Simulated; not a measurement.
# SCF questions for MnO2

System: MnO2, the coordinates of a database entry, unrelaxed (space group Pnma); the cell holds 12 atoms. Forces or pressure are large there, so the entry is far from the computed equilibrium and may be faulty or of a sample under other conditions, or the chosen U doesn't suit it. Source: COD entry 9003476; the sample's temperature and pressure aren't taken into account, and it need not be the stable phase.

```
CELL_PARAMETERS angstrom
9.51550 0.00000 0.00000
0.00000 2.86440 0.00000
0.00000 0.00000 4.70610
ATOMIC_POSITIONS crystal
Mn 0.14160 0.25000 0.04070
Mn 0.35840 0.75000 0.54070
Mn 0.64160 0.25000 0.45930
Mn 0.85840 0.75000 0.95930
O 0.95770 0.25000 0.78190
O 0.54230 0.75000 0.28190
O 0.45770 0.25000 0.71810
O 0.04230 0.75000 0.21810
O 0.27910 0.25000 0.34200
O 0.22090 0.75000 0.84200
O 0.77910 0.25000 0.15800
O 0.72090 0.75000 0.65800
```

Numbers behind element symbols give the atom's place in this list.

Computed with DFT, PBE+U, PAW, plane waves, scalar-relativistic (development build ahead of 0.2.0).

* Hubbard term (Dudarev form): U − J = 3.9 eV on Mn d, on Löwdin-orthonormalised all-electron atomic orbitals
* Plane-wave cutoff: 420 eV
* k-point mesh: 2×7×4 (Γ-centred)
* Occupations: Fermi–Dirac smearing, 0.1 eV
* Spin: collinear, starting moments Mn1 4.50, Mn2 4.50, Mn3 4.50, Mn4 4.50 μB

Moments by site are taken inside atomic spheres; the rest lies between them.

The starting density is a sum of atomic densities. β is the mixing step of the charge; the magnetisation has a step of its own, which the program sets unless it is named.

A static U favours moments and orbital order; the result depends on U and need not be the measured state. Only one magnetic start was run, with no search, so the state need not be the lowest.

Default run: converged in 14 iterations, ferromagnetic with opposed moments on main-group atoms, site moments Mn1 2.81, Mn2 2.81, Mn3 2.81, Mn4 2.81, O5 -0.23, O6 -0.23, O7 -0.23, O8 -0.23 μB, total 12.00 μB per cell, a gap of 0.71 eV on the k-mesh. The search for lower states is off, and runs that name a mixer don't switch to direct minimisation.

(1) What happens with Methfessel–Paxton smearing, width 2.0 eV (limit 50 iterations)?

(2) Outcome with Broyden, β 0.5, history 4, no preconditioner (limit 50 iterations)?

(3) Change to linear mixing, β 0.2, no preconditioner (limit 50 iterations). Does it converge, and to what?

(4) Rank these settings by the iterations they needed, fewest first.
A. Broyden, β 1.0, history 4, no preconditioner
B. Broyden, β 0.4, magnetisation mixing 0.1
C. default SCF settings
D. Broyden, β 0.5, history 4, no preconditioner

Answers

(1) Converged in 15 iterations: free energy shifted by +104 meV/atom, zero-width estimate shifted by +46.1 meV/atom, so these numbers say nothing of the material, forces change by up to 0.227 eV/Å, pressure 5.1 GPa against 1.8, moments Mn1 3.03, Mn2 3.03, Mn3 3.03, Mn4 3.03, O5 -0.30, O6 -0.30, O7 -0.30, O8 -0.30 μB against Mn1 2.81, Mn2 2.81, Mn3 2.81, Mn4 2.81, O5 -0.23, O6 -0.23, O7 -0.23, O8 -0.23.

(2) Converged in 21 iterations: the same free energy.

(3) Not converged after 50 iterations. The residual is still falling at the end, but too slowly: by 7.5 decades in 50 iterations (from 5.7e+01 to 1.6e-06 eV); the run has run out of iterations.

(4) C (14), D (21), B (23), A (27).

Cost: 6 timed runs behind this (inputs of 12 atoms; 1 unconverged or failed) lasted 22 to 46 s of wall time each (median 29 s), on 2 threads of Arm Neoverse V2. Launch command: `dft run input.yaml --threads 2 --pin off --max-ram 5120MiB --backend cpu --events-out ev --progress --plain --runs-dir out`. The hosts were shared with other jobs.
